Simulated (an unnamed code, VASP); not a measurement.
Given: the input of a run of the unnamed code on SiC (Moissanite 3C).

File input.yaml:

```yaml
crystal:
  lattice:
    - [0.0, 2.179, 2.179]
    - [2.179, 0.0, 2.179]
    - [2.179, 2.179, 0.0]
  atoms:
    - { symbol: Si, position: [0.0, 0.0, 0.0] }
    - { symbol: C, position: [0.75, 0.75, 0.75] }
kpoints:
  mp_grid: { grid: [10, 10, 10] }
scf:
  occupations: { method: fermi_dirac, width: 0.05 }
hamiltonian:
  xc: pbe
  dispersion: d3bj
  pseudopotentials: { kind: all_electron, lapw: { basis_error: 0.001 } }
output:
  forces: true
  stress: true
relax:
  f_tol: 0.01
  max_steps: 60
  cell: {}
```

Potentials or basis: all-electron LAPW, scalar-relativistic.

Launch:

```sh
$ dft run input.yaml --threads 1 --pin off --max-ram 3072MiB --backend cpu --events-out ev --progress --plain --runs-dir out
```

What does the same run look like in VASP 6.6.1? Potentials or basis there: PBE PAW files C, Si, 600 eV.

As run (cutoffs and basis follow the program's own potentials, and thresholds, step limits or extra output files can differ):

The input INCAR:

```
SYSTEM = SiC
  PREC = Accurate
  ENCUT = 600
  EDIFF = 1E-6
  ISMEAR = -1
  SIGMA = 0.05
  LREAL = .FALSE.
  LASPH = .TRUE.
  NELM = 100
  ALGO = Fast
  ISIF = 3
  LWAVE = .FALSE.
  LCHARG = .FALSE.
  GGA = PE
  IVDW = 12
  IBRION = 2
  NSW = 40
  EDIFFG = -0.01
```

Contents of KPOINTS:

```
Automatic mesh
0
G
  10 10 10
  0 0 0
```

The input POSCAR:

```
SiC
1.0
    0.0000000000      2.1790000000      2.1790000000
    2.1790000000      0.0000000000      2.1790000000
    2.1790000000      2.1790000000      0.0000000000
Si C
1 1
Direct
    0.0000000000      0.0000000000      0.0000000000
    0.7500000000      0.7500000000      0.7500000000
```

Potentials or basis: VASP PAW PBE potentials, release 64 (Si, C).

Command:

```bash
$ cat potpaw_PBE.64/Si/POTCAR potpaw_PBE.64/C/POTCAR > POTCAR
$ mpirun -np 1 vasp_std > vasp.out
```

Both were run:

|  | unnamed code | VASP |
| --- | --- | --- |
| Relaxed volume | 10.28 Å³/atom | 10.27 Å³/atom |
| Relaxed cell | a = 3.075 Å, b = 3.075 Å, c = 3.075 Å, α = 60.00°, β = 60.00°, γ = 60.00° | a = 3.074 Å, b = 3.074 Å, c = 3.074 Å, α = 60.00°, β = 60.00°, γ = 60.00° |
| Space group after relaxing | F-43m (No. 216) | F-43m (No. 216) |
| Pressure after relaxing | 0.0 GPa | 0.0 GPa |

Where the unnamed code's input types no cutoff or centring, it takes its own default and a Γ-centred mesh.

Pressure is positive in compression.

Run times:

- unnamed code: 13 s of wall time on 1 thread of an Intel Xeon Platinum 8375C (Ice Lake), started by `dft run input.yaml --threads 1 --pin off --max-ram 3072MiB --backend cpu --events-out ev --progress --plain --runs-dir out`.

Each run was timed once on a shared host, so it is rough. The unnamed code's time covers its whole relaxation, of 4 steps. The unnamed code was a development build.
